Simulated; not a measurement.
# ScB₂ under pressure

All numbers below come from DFT PBEsol, scalar-relativistic, plane waves, PAW. Plane waves to 420 eV; Γ-centred k mesh 18×18×12; Fermi-Dirac smearing of 0.15 eV. No spin polarisation. Phonons by linear response, acoustic sum rule imposed.

Equilibrium structure at this level:
```cif
data_structure
_symmetry_space_group_name_H-M 'P6/mmm'
_symmetry_Int_Tables_number 191
_cell_length_a 3.1251
_cell_length_b 3.1251
_cell_length_c 3.4882
_cell_angle_alpha 90.000
_cell_angle_beta 90.000
_cell_angle_gamma 120.000
_cell_volume 29.50
loop_
_atom_site_label
_atom_site_type_symbol
_atom_site_symmetry_multiplicity
_atom_site_Wyckoff_symbol
_atom_site_fract_x
_atom_site_fract_y
_atom_site_fract_z
_atom_site_occupancy
Sc1 Sc 1 a 0.00000 0.00000 0.00000 1
B1 B 2 d 0.33333 0.66667 0.50000 1
```

In a metal, frequencies and elastic constants depend on the k mesh and the smearing, soft modes and shear constants most.

**Question.** The cell is relaxed again at 3 and 10 GPa. How do volume, gap and optical modes at Γ (cm⁻¹, counted from the lowest optical one; a degenerate one stands once) change?

**Answer.**
```csv
,0 GPa,3 GPa,10 GPa
V/V0,1.000,0.985,0.955
gap (eV),0.00,0.00,0.00
mode 1,425,434,453
mode 3,435,448,475
mode 4,615,623,638
mode 5,778,794,829
```

Run times: 3 timed runs behind this (PBEsol phonon) needed 70 to 71 s of wall time each, on one thread of Arm Neoverse V2. Launch command: `dft run input.yaml --threads 1 --pin off --max-ram 3072MiB --backend cpu --events-out ev --progress --plain --runs-dir out`. The hosts were shared with other jobs. The program was a development build.
